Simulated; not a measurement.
Crystal: LiCu2P2.

```xyz
5
Lattice="-1.9435 1.9435 4.7750 1.9435 -1.9435 4.7750 1.9435 1.9435 -4.7750" Properties=species:S:1:pos:R:3 pbc="T T T"
Cu    1.9435    0.0000    2.3875
Cu    0.0000    1.9435    2.3875
P     0.0000    0.0000    5.8446
P     0.0000    0.0000    3.7054
Li    0.0000    0.0000    0.0000
```

Base run:

| Property | Result |
| --- | --- |
| Program | unnamed code |
| Functional | r2SCAN |
| Potentials or basis | built-in PAW |
| Cutoff | 500 eV |
| Density cutoff | 2000 eV |
| k mesh | 10 × 10 × 10 |
| Occupations | fermi-dirac, width 0.05 eV |
| Spin | no spin polarisation |
| Hubbard terms | Cu d U = 8 eV |

Its results: band gap on the k mesh none (metal or under the smearing width); pressure 0.6 GPa; largest force 0.517 eV/Å.

After a change of settings the same cell gave: band gap on the k mesh none (metal or under the smearing width); pressure -0.1 GPa; largest force 0.337 eV/Å. Which change was it?
A. hubbard terms from Cu d U = 8 eV to Cu d U = 2 eV
B. hubbard terms from Cu d U = 8 eV to none; hubbard projectors from ortho-atomic (the default) to none
C. hubbard terms from Cu d U = 8 eV to Cu d U = 6 eV

C.

Caveats: U without spin polarisation on a metal has little footing; the PAW data sets come from PBE, with cores solved anew for the run's functional, which leaves a small shift of forces and pressure; the U is typed as a test and isn't derived for this compound.

Not every run made on this cell is shown here.

Wall-clock times with 5 atoms in the input: r2SCAN+U band structure (7 runs), 15 to 23 s each; r2SCAN band structure, 18 s. They ran on 2 threads of Intel Xeon 6975P-C (Granite Rapids). Launch command: `dft run input.yaml --threads 2 --pin off --max-ram 5632MiB --backend cpu --events-out ev --progress --plain --runs-dir out`. Each time covers all that its run computed. The hosts were shared, and the program was a development build.
